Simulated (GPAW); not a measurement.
Write an ASE script for GPAW 26.7.0 that does the following.

```yaml
Task: relaxation of cell and atoms
Functional: PBEsol
Dispersion: D3
Potentials_or_basis: PAW data sets generated in the run's folder for this functional
Cutoff: 600 eV
Basis: pw
k_mesh: 9 × 9 × 5
Occupations: fermi-dirac, width 0.05 eV
Spin: no spin polarisation
Maxiter: 150
Optimizer: BFGS
Fmax: 0.02 eV/Å
Max_steps: 60
Convergence: density=1e-05 forces=0.0001
```

Crystal: Ta.

```
CELL_PARAMETERS angstrom
2.90037 0.00000 0.00000
-1.45019 2.51180 0.00000
0.00000 0.00000 5.16627
ATOMIC_POSITIONS crystal
Ta 0.33333 0.66667 0.25000
Ta 0.66667 0.33333 0.75000
```

This isn't the form of Ta at room conditions, which is bcc.

These files were run (other wordings do the same):

run.py

```python
from ase import Atoms
from ase.calculators.mixing import SumCalculator
from ase.filters import FrechetCellFilter
from ase.io import write
from ase.optimize import BFGS
from dftd3.ase import DFTD3
from gpaw import GPAW, PW, setup_paths

setup_paths.insert(0, '.')

atoms = Atoms(['Ta', 'Ta'],
              cell=[[2.9003720726, 0.0, 0.0],
                    [-1.4501860363, 2.5117958953, 0.0],
                    [0.0, 0.0, 5.166274]],
              scaled_positions=[[0.3333333333, 0.6666666667, 0.25],
                                [0.6666666667, 0.3333333333, 0.75]],
              pbc=True)

calc = GPAW(mode=PW(600),
            xc='PBEsol',
            kpts={'size': (9, 9, 5), 'gamma': True},
            occupations={'name': 'fermi-dirac', 'width': 0.05},
            nbands=26,
            convergence={'density': 1e-05, 'forces': 0.0001},
            maxiter=150,
            txt='gpaw.txt')
atoms.calc = SumCalculator([calc, DFTD3(method='pbesol', damping='d3zero')])
opt = BFGS(FrechetCellFilter(atoms), trajectory='relax.traj', logfile='-')
done = opt.run(fmax=0.02, steps=60)
calc.write('gs.gpw')
write('result.traj', atoms)
print('Converged:', done)
print('Cell:', atoms.cell.cellpar().round(4))
print('Volume:', round(atoms.get_volume(), 4))
print(atoms.get_scaled_positions().round(5))
```

Potentials or basis: PAW data sets generated in the run's folder for this functional, pw.

Run with:

```sh
$ gpaw-setup -f PBEsol Ta
$ OMP_NUM_THREADS=1 python run.py
```

It gave:

* Relaxed volume: 17.69 Å³/atom
* Relaxed cell: a = 2.831 Å, b = 2.831 Å, c = 5.097 Å, α = 90.00°, β = 90.00°, γ = 120.00°
* Space group after relaxing (to 0.05 Å): P6_3/mmc (No. 194)
* Energy gained by relaxing: 46.3 meV/atom
* Ionic steps: 6
* Pressure after relaxing: -0.1 GPa
* Band gap on the k mesh: none (metal or under the smearing width)
* Dispersion energy per atom: -0.489 eV

Caveat: the real-space grid changes only in steps as the cell moves; pairwise dispersion overbinds metals, which lowers pressure and volume.

Run time: 2.3 min on 1 thread of Arm Neoverse V2, on a shared host, peak memory 0.27 GiB.
